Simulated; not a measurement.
**WTe2 (P6_3/mmc) from LDA to hybrids**

All numbers come from a PAW code. (Simulation; no magnetic order is allowed.)

A 6-atom cell of WTe2 (P6_3/mmc) from a materials database, relaxed with r2SCAN+rVV10. The symmetry is P6_3/mmc (No. 194, hexagonal); conventional cell a = 3.539 Å, c = 14.206 Å, 25.68 Å³ an atom. Te has 3 W at 2.72 Å; W has 6 Te at 2.72 Å.

```xyz
6
Lattice="3.5392 0.0000 0.0000 -1.7696 3.0650 0.0000 0.0000 0.0000 14.2059" Properties=species:S:1:pos:R:3 pbc="T T T"
Te    0.0000    2.0434   12.4539
Te    1.7696    1.0217    1.7520
Te    1.7696    1.0217    5.3509
Te    0.0000    2.0434    8.8550
W     0.0000    2.0434    3.5515
W     1.7696    1.0217   10.6545
```

Gaps on the r2SCAN+rVV10 cell, each the least over its mesh and the special points:
```
   level   k mesh  gap (eV)      kind           edges  least direct gap (eV)
     LDA  12×12×2      0.85  indirect  K → K–Γ (0.42)                   0.96
     PBE  12×12×2      0.87  indirect  K → K–Γ (0.40)                   0.98
 PBE+SOC  12×12×2      0.69  indirect  K → K–Γ (0.42)                   0.74
  r2SCAN  12×12×2      0.98  indirect  K → K–Γ (0.42)                   1.07
   HSE06    6×6×2      1.25  indirect  K → K–Γ (0.42)                   1.37
DDH-PBE0    6×6×2      1.12  indirect  K → K–Γ (0.42)                   1.23
    PBE0    6×6×2      1.86  indirect  K → K–Γ (0.42)                   1.99
```
PBE, PBE+SOC: smearing of 0.02 eV; the others have fixed occupations.
Wave cutoffs: 420 eV, 500 eV (r2SCAN).
Points off the special ones are mesh points or PBE's searched band edges, reused at the other levels. Set aside, since their points miss a band edge that the other levels read or their mesh is too coarse: LC-ωPBE.

The HSE06 gap is indirect, 1.25 eV (K to K–Γ (0.42 of the way from K)), below the direct gap of 1.37 eV at K. Spin-orbit coupling changes the PBE gap by -0.18 eV, to 0.69 eV.

r2SCAN covers 28 % of the step from PBE to HSE06, while HSE06 needs about 12 times r2SCAN's cost (on a coarser mesh). Spin-orbit coupling changes the least gap by -0.18 eV, while at Γ the distance between the top filled and the lowest empty level goes from 2.97 to 2.49 eV: it reshapes the band edges, and can invert them, so it can't be left out. Among these functionals the gap stays indirect.

r2SCAN (ground state on 9×9×2): ε∞: 17.60 along x and y, 8.16 along z. Born charges, averaged over directions: Te +1.04, W -2.08 e. PBE (ground state on 9×9×2): ε∞: 18.51 along x and y, 8.97 along z. Born charges, averaged over directions: Te +1.09, W -2.18 e.

Only the levels marked +SOC include spin-orbit coupling.

The meshes of the hybrids are coarse, so their gaps aren't converged to the digits shown.

Run times: 11 timed runs behind this (inputs of 6 atoms) took 3.9 s to 3.3 min of wall time each (median 48 s), on 4 threads of Arm Neoverse V2. Among them: LDA single point, 3.9 s; PBE band structure, 6.9 s; r2SCAN single point, 8.1 s; r2SCAN+rVV10 relaxation, 48 s; HSE06 single point, 1.7 min; PBE0 single point, 1.8 min. Launch command: `dft run input.yaml --threads 4 --pin off --max-ram 5529MiB --backend cpu --events-out ev --progress --plain --runs-dir out`. The times give a sense of scale, and aren't a controlled comparison. The hosts were shared with other jobs. The program was a development build.
